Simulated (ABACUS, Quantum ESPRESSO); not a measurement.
# MnSe: energy against volume and a worked fit

```yaml
crystal:
  lattice:
    - [0.00000, 2.91000, 2.91000]
    - [2.91000, 0.00000, 2.91000]
    - [2.91000, 2.91000, 0.00000]
  atoms:
    - { symbol: Se, position: [0.75000, 0.75000, 0.75000] }
    - { symbol: Mn, position: [0.00000, 0.00000, 0.00000] }
```

The cell was scaled at fixed shape and fractions and run with ABACUS, PseudoDojo NC SR 0.4.1 PBEsol standard, plane waves, cutoff 1320 eV; PBEsol, k mesh 8 × 8 × 8 on the cell of 2 atoms, fermi-dirac occupations of 0.05 eV, collinear spin, ferromagnetic start, no spin-orbit coupling. Energies are those that the program minimises, any entropy of the smearing included. For a metal such a mesh isn't converged to the digits shown. The magnetic state is the one that the start led to, which needn't be the lowest.

```csv
V (Å³/atom),energy over the lowest row (meV/atom)
23.1636,13.751
23.6565,6.096
24.1493,1.452
24.6422,0.000
25.1350,1.394
25.6279,?
26.1207,11.360
```

Problem. Fit the third-order Birch-Murnaghan form, give V0, B0 and B′, and predict the energy left open.

Solution. With y = (V0/V)^(2/3), E = E0 + (9 V0 B0/16) [(y - 1)³ B′ + (y - 1)² (6 - 4y)]. Least squares through the rows shown give V0 = 24.6513 Å³/atom, E0 = 0.041 meV, B0 = 44.97 GPa (1 eV/Å³ = 160.218 GPa) and B′ = 3.20, with a largest miss of 0.088 meV, so B0 and B′ are loose. At V = 25.6279 the form with these constants gives 5.182 meV; the run gave 5.183 meV an atom. Other set-ups at this level, from all their volumes (Å³/atom, GPa): Quantum ESPRESSO, PseudoDojo 0.4.1 SR PBEsol standard: V0 24.651, B0 44.96.

Wall-clock times with 2 atoms in the input: PBEsol equation of state in Quantum ESPRESSO, 16 min on one thread of Arm Neoverse V2. The hosts were shared, so the times are rough. The version of Quantum ESPRESSO was 7.5.
